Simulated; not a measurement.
Input and command of a plane-wave DFT calculation:

```yaml
crystal:
  lattice:
    - [4.5925857122, 0.0, 0.0]
    - [0.0, 9.5731211374, 0.0]
    - [0.0, 0.0, 2.9745879034]
  atoms:
    - { symbol: Al, position: [0.4198764771, 0.3355066047, 0.4980609034] }
    - { symbol: Al, position: [0.5820922574, 0.6669892988, 0.5104014698] }
    - { symbol: Al, position: [0.9136038551, 0.1693228477, -0.0033830769] }
    - { symbol: Al, position: [0.0771472462, 0.8321787493, -0.0049554061] }
    - { symbol: O, position: [0.7340183086, 0.2195837569, 0.5045760128] }
    - { symbol: O, position: [-0.0023417791, 0.0004286069, -0.0057273057] }
    - { symbol: O, position: [0.7647579388, 0.7206010963, 0.0107705767] }
    - { symbol: O, position: [0.233906165, 0.2782616409, 0.0010322696] }
    - { symbol: O, position: [0.2686188541, 0.7790408624, 0.4894631532] }
    - { symbol: O, position: [0.508320677, 0.4980865363, 0.4997614031] }
basis:
  ecutwfc: 420
kpoints:
  mp_grid: { grid: [6, 4, 8] }
hamiltonian:
  xc: lda
scf:
  occupations: { method: gaussian, width: 0.05 }
output:
  forces: true
  stress: true
  eigenvalues: true
relax:
  adjacent_minimum: "off"
  f_tol: 0.01
  max_steps: 80
  cell: { stress_tol: 0.1 }
```

```bash
dft run input.yaml --threads 2 --pin off --max-ram 5120MiB --backend cpu --events-out ev --progress --plain --runs-dir out
```

Processor: Intel(R) Xeon(R) Platinum 8259CL CPU @ 2.50GHz (Skylake/Cascade Lake), 2 threads, on a host shared with other jobs.

Problem. Estimate time, memory and problem size.

Solution. About 2.5 min on 2 threads of Intel(R) Xeon(R) Platinum 8259CL CPU @ 2.50GHz (Skylake/Cascade Lake), on a shared host, peak memory 0.66 GiB. It solves 34 bands at 100 k points (the mesh reduced by symmetry) with about 2557 plane waves (on the last cell), in 37 SCF iterations over 6 ionic steps.
